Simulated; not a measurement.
# Equilibrium volume of Sb by functional

```
Sb
1.0
     2.15060    1.24165    3.74400
    -2.15060    1.24165    3.74400
     0.00000   -2.48330    3.74400
Sb
2
Direct
  0.23364 0.23364 0.23364
  0.76636 0.76636 0.76636
```

Structure: COD 9009654, as refined from experiment and not relaxed.

No spin–orbit coupling, which matters for the heavy atoms here.

All-electron LAPW, scalar-relativistic.

Numerical set-up: a Γ-centred 9×9×9 k mesh, Fermi–Dirac smearing of 0.05 eV, basis error target 0.5 meV/atom, no spin polarisation.

With PBE, a Birch–Murnaghan fit over five volumes gives V0 = 31.68 Å³/atom, B0 = 51.0 GPa and B0′ = 4.25. At the listed cell (29.99 Å³/atom) the functionals give these pressures:

```tsv
functional	P (GPa)
PBE	3.13
LDA	-0.79
PBEsol	0.43
r²SCAN	2.10
```

Taking the stiffness at this cell, B = B0 + B0′P = 64.4 GPa, to hold for all functionals, estimate each one's zero-pressure volume for this shape.

Murnaghan's form from the cell, V0 = V (1 − B0′P/B)^(−1/B0′), gives LDA 29.64, PBEsol 30.19, r²SCAN 31.07 Å³/atom, against 31.68 for PBE; in length, LDA -2.2 %, PBEsol -1.6 %, r²SCAN -0.6 % from PBE. Each functional's own stiffness differs, by 20 to 30 % at times, and the shifts of volume are uncertain by as much.

A second PBEsol run at V/V(cell) = 1.04 gives -1.72 GPa. Use both PBEsol points to improve its estimate.

The mean modulus over that step is −ΔP/Δln V = 55 GPa. A Murnaghan curve with the same B0′ through both points has B0 = 57 GPa and V0 = 30.21 Å³/atom, which confirms the first estimate of 30.19.

A second r²SCAN run at V/V(cell) = 1.04 gives -0.20 GPa. Use both r²SCAN points to improve its estimate.

The mean modulus over that step is −ΔP/Δln V = 59 GPa. A Murnaghan curve with the same B0′ through both points has B0 = 55 GPa and V0 = 31.08 Å³/atom, which confirms the first estimate of 31.07.

Cost: 17 timed runs behind this (inputs of 2 atoms) needed 7.5 to 35 s of wall time each (median 21 s), on one thread of AMD EPYC 9R45 (Zen 5) or Intel Xeon Platinum 8488C (Sapphire Rapids), where recorded. Launch command of the longest: `dft run input.yaml --threads 1 --pin off --max-ram 2048MiB --backend cpu --events-out ev --progress --plain --runs-dir out`. Some hosts were shared, and the program was a development build.
